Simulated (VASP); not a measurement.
Input of a VASP 6.6.1 run:

File INCAR:

```
SYSTEM = LaAs2Pd2
  PREC = Accurate
  ENCUT = 520
  EDIFF = 1E-7
  ISMEAR = -1
  SIGMA = 0.05
  LREAL = .False.
  LASPH = .True.
  NELM = 100
  ALGO = Normal
  ISIF = 2
  LWAVE = .False.
  LCHARG = .False.
  GGA = PE
  NBANDS = 28
```

KPOINTS

```
Automatic mesh
0
Gamma
  9 9 9
  0 0 0
```

The input POSCAR:

```
LaAs2Pd2
1.0
   -2.1650955418      2.1650955418      5.2214648256
    2.1650955418     -2.1650955418      5.2214648256
    2.1650955418      2.1650955418     -5.2214648256
La Pd As
1 2 2
Direct
    0.0010090000      0.0001830000      0.0079100000
    0.7448250000      0.2484280000      0.4967680000
    0.2456240000      0.7410690000      0.4900720000
    0.6137840000      0.6186080000     -0.0148890000
    0.3979350000      0.3914300000      0.0232120000
```

Potentials or basis: VASP PAW PBE potentials, release 64 (La, Pd, As).

Command:

```bash
$ cat potpaw_PBE.64/La/POTCAR potpaw_PBE.64/Pd/POTCAR potpaw_PBE.64/As/POTCAR > POTCAR
$ mpirun -np 1 vasp_std > vasp.out
```

**Question.** Estimate the largest force.

**Answer.** 0.536 eV/Å.

**Question.** Predict the band gap on the k mesh.

**Answer.** None (metal or under the smearing width).

**Question.** Predict the pressure.

**Answer.** 2.0 GPa.

Forces on the atoms (eV/Å):
```
La  -0.041 -0.034  0.150
Pd  -0.177  0.370  0.060
Pd   0.313 -0.223  0.087
As   0.221  0.291 -0.142
As  -0.317 -0.404 -0.155
```

The run has no spin-orbit coupling, so splittings on La are missing.

The PBE single point behind this (5 atoms in its input) took 22 min of wall time on one MPI rank of Intel Xeon Platinum 8488C (Sapphire Rapids). The host was shared with other jobs.
